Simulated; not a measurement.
## NaNiO2: which magnetic order is lowest?

```yaml
crystal:
  lattice:
    - [5.33000, -2.86000, 0.00000]
    - [2.66500, 1.43000, 0.00000]
    - [-1.95766, 0.00000, 5.23600]
  atoms:
    - { symbol: Na, position: [0.25000, 0.50000, 0.50000] }
    - { symbol: Ni, position: [0.00000, 0.00000, 0.00000] }
    - { symbol: O, position: [0.13900, 0.27800, 0.79500] }
    - { symbol: O, position: [0.36100, 0.72200, 0.20500] }
    - { symbol: Na, position: [0.75000, 0.50000, 0.50000] }
    - { symbol: Ni, position: [0.50000, 0.00000, 0.00000] }
    - { symbol: O, position: [0.63900, 0.27800, 0.79500] }
    - { symbol: O, position: [0.86100, 0.72200, 0.20500] }
```

All energies were calculated with an electronic-structure code (r2SCAN with U_eff = 2.5 eV on Ni d (all-electron-ortho-atomic projectors); 500 eV; 5×9×4 Γ-centred mesh; fermi-dirac occupations of width 0.050 eV). The atoms are fixed and numbered as listed; spin is collinear, without spin-orbit coupling.

Different starts of the self-consistent cycle ended in different solutions. Their moments in μB:

| state | Ni2 | Ni6 | other atoms together | size of the net moment a cell |
| --- | --- | --- | --- | --- |
| A | 0.00 | 0.00 | 0.00 | 0.00 |
| B | 1.05 | -1.05 | 0.00 | 0.00 |
| C | 1.07 | 1.07 | -0.21 | 2.00 |

Site moments are taken in small spheres that don't touch (radius about 0.4 of the atom's shortest bond), so those of the magnetic atoms read low, and they needn't add up to the net moment. State A was run without spin polarisation.

Question: Which state has the lowest energy at zero smearing, and how far up are the others?

Answer: State C (parallel moments) comes first by a margin too small to trust; B (antiparallel, compensated) lies 1.0 meV above it, A (without moments) lies 207 meV above it, all counted an atom of the cell. The two lowest differ by only 4.1 meV for each atom with a column above, which mesh or functional could overturn.

Question: Which states have a gap on the mesh, and what pressure does each exert on this cell?

Answer: A: no gap, -6.8 GPa; B: gap 0.40 eV, -4.6 GPa; C: a narrow gap at most, -4.4 GPa (positive in compression). Moments take up room: without them the pressure is lower, so that state wants a smaller cell.

Question: What does magnetism gain here?

Answer: 207 meV an atom of the cell, or 826 meV for each Ni atom, against state A, which has none. A run without spin would miss this and give wrong energies and forces. That state isn't the paramagnet, which keeps its moments, so this is no ordering energy, and a U raises it further by its penalty on part-filled orbitals.

The cell is that of a Crystallography Open Database entry, unchanged but doubled along one cell vector so that moments can oppose.

Caveats: only orders that fit this cell and collinear spins were tried, so the true order may need a larger cell or canted moments; atoms and cell are not relaxed, and each state would relax in its own way; the U is a value in common use, not computed for this crystal; the k mesh is coarse, so differences of a few meV are uncertain where a state is a metal; one start a pattern, so a lower state of the same pattern may exist; the atoms stand off equilibrium, with forces up to 0.9 eV/Å.
